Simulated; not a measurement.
**YTe: convergence with k mesh**

Input of the first run (k mesh 2 × 2 × 2); the others differ in this setting and in those tied to it:

File input.yaml:

```yaml
crystal:
  lattice:
    - [0.0, 3.04, 3.04]
    - [3.04, 0.0, 3.04]
    - [3.04, 3.04, 0.0]
  atoms:
    - { symbol: Te, position: [0.0, 0.0, 0.0] }
    - { symbol: "Y", position: [0.5, 0.5, 0.5] }
kpoints:
  mp_grid: { grid: [2, 2, 2] }
scf:
  occupations: { method: fermi_dirac, width: 0.05 }
hamiltonian:
  xc: lda
  pseudopotentials: { kind: all_electron, lapw: { basis_error: 0.001 } }
output:
  forces: true
  stress: true
  eigenvalues: true
```

Potentials or basis: all-electron LAPW, scalar-relativistic.

Command:

```console
$ dft run input.yaml --threads 1 --pin off --max-ram 3072MiB --backend cpu --events-out ev --progress --plain --runs-dir out
```

Hardware: 1 thread of AMD EPYC 7R43 64-Core Processor (Zen 3) (shared host).

Task: The values tried are 2 × 2 × 2, 3 × 3 × 3, 4 × 4 × 4, 5 × 5 × 5, 6 × 6 × 6, 8 × 8 × 8, 10 × 10 × 10, 12 × 12 × 12, loosest first. From which on does the pressure stay within 0.1 GPa of the tightest run that finished?

Result: From 4 × 4 × 4 on.

| k mesh | energy less the tightest run, at zero smearing (meV/atom) | pressure (GPa) | SCF cycles | CPU time (s) | peak memory (GiB) |
| --- | --- | --- | --- | --- | --- |
| 2 × 2 × 2 | 136.91 | 0.47 | 7 | 1.6 | 0.27 |
| 3 × 3 × 3 | 41.32 | -1.24 | 6 | 1.6 | 0.28 |
| 4 × 4 × 4 | -4.19 | -1.69 | 6 | 2.2 | 0.28 |
| 5 × 5 × 5 | -3.01 | -1.68 | 8 | 2.8 | 0.29 |
| 6 × 6 × 6 | -0.48 | -1.73 | 8 | 3.7 | 0.31 |
| 8 × 8 × 8 | 5.70 | -1.72 | 8 | 6.1 | 0.34 |
| 10 × 10 × 10 | 2.21 | -1.78 | 6 | 8.1 | 0.39 |
| 12 × 12 × 12 | 0.00 | -1.78 | 8 | 14 | 0.44 |

Not settled before the last step: the energy (to 1 meV/atom). Meshes of other sizes hit other points, so gaps and Fermi surfaces needn't settle smoothly. The tightest run that finished is the yardstick and may itself not be fully converged.

The run has no spin-orbit coupling, so splittings on Te are missing.
